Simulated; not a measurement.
**ZrO2: the effect of functional**

Crystal: ZrO2.

```xyz
12
Lattice="5.2600 0.0000 0.0000 0.0000 5.0680 0.0000 0.0000 0.0000 5.0770" Properties=species:S:1:pos:R:3 pbc="T T T"
Zr    2.7878    3.7148    1.2692
Zr    2.4722    1.3532    3.8077
Zr    0.1578    1.3532    1.2692
Zr    5.1022    3.7148    3.8077
O     3.8345    2.3465    2.5385
O     1.4255    2.7215    0.0000
O     1.2045    2.7215    2.5385
O     4.0555    2.3465    0.0000
O     4.5289    4.7234    2.0003
O     0.7311    0.3446    4.5388
O     1.8989    0.3446    2.0003
O     3.3611    4.7234    4.5388
```

Measurements of this composition are mostly on another form, of space group No. 14.

Alike in all runs:

* Program: an electronic-structure code
* Task: band structure
* Potentials or basis: all-electron LAPW, scalar-relativistic
* Cutoff: 334 eV (chosen from the basis error)
* Basis error allowed: 0.002 eV/atom
* k mesh: 5 × 5 × 5
* Occupations: fermi-dirac, width 0.05 eV
* Spin: no spin polarisation

```csv
functional,gap on the mesh (eV),pressure (GPa),largest force (eV/Å)
LDA,?,?,?
PBEsol,3.82,-1.0,0.22
r2SCAN,4.39,2.4,0.23
```

Question: What does the run with functional LDA give?

Answer: gap on the mesh 3.78 eV; pressure -6.3 GPa; largest force 0.21 eV/Å.

Runs at the PBE level aren't shown here.

Wall times with 12 atoms in the input: LDA band structure, 67 s; PBEsol band structure, 71 s; r2SCAN band structure, 74 s. They ran on 8 threads of Intel Xeon at 2.7 GHz. Launch command: `dft run input.yaml --threads 8 --pin off --max-ram 24576MiB --backend cpu --events-out ev --progress --plain --runs-dir out`. This isn't a like-for-like benchmark. The hosts were shared, and the program was a development build.
